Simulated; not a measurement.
CuPd, one cell by several methods

```xyz
2
Lattice="2.9880 0.0000 0.0000 0.0000 2.9880 0.0000 0.0000 0.0000 2.9880" Properties=species:S:1:pos:R:3 pbc="T T T"
Cu    0.0000    0.0000    0.0000
Pd    1.4940    1.4940    1.4940
```

Atom numbers follow the list: Cu1, Pd2.

The conventional cell has a = 2.988 Å, b = 2.988 Å, c = 2.988 Å, α = 90.00°, β = 90.00°, γ = 90.00°. Cu (atom 1) has 8 Pd at 2.59 Å as nearest neighbours. Around Pd (atom 2) lie 8 Cu at 2.59 Å.

The cell is COD entry 9008813, as deposited and not checked against the literature; nothing was relaxed.

Spin polarisation is left out, and whether a magnetic state lies lower isn't shown here.

Methods: DFT, PBEsol, PAW with the program's default frozen-core files, scalar-relativistic; DFT, PBEsol, all-electron LAPW, scalar-relativistic.

For PAW: a Γ-centred 14×14×14 k mesh, Fermi–Dirac smearing of 0.05 eV, cutoff 420 eV, no spin polarisation; the PAW files were made with PBE, and the program remakes their frozen cores for this functional. LAPW targets a basis error of 0.25 meV/atom. The runs share mesh, smearing and spin set-up. Plane-wave (PAW) pressures include the program's estimate of the Pulay term.

Stress and pressure are positive in compression.

Levels count from the Fermi level.

```csv
quantity,PAW,LAPW
pressure (GPa),-4.57,-4.60
highest filled level at Γ (eV),-0.114,-0.113
lowest empty level at Γ (eV),8.881,8.881
highest filled level at M (eV),-0.241,-0.241
lowest empty level at M (eV),0.040,0.040
highest filled level at R (eV),-0.185,-0.184
lowest empty level at R (eV),6.314,6.319
```

PAW's pressure differs from the LAPW value by +0.03 GPa.

Time and hardware: of two timed runs behind this (inputs of 2 atoms), the shorter took 5.9 s of wall time and the longer 56 s, on one thread of Arm Neoverse V2. Launch command: `dft run input.yaml --threads 1 --pin off --max-ram 2048MiB --backend cpu --events-out ev --progress --plain --runs-dir out`. The hosts were shared, and the program was a development build.
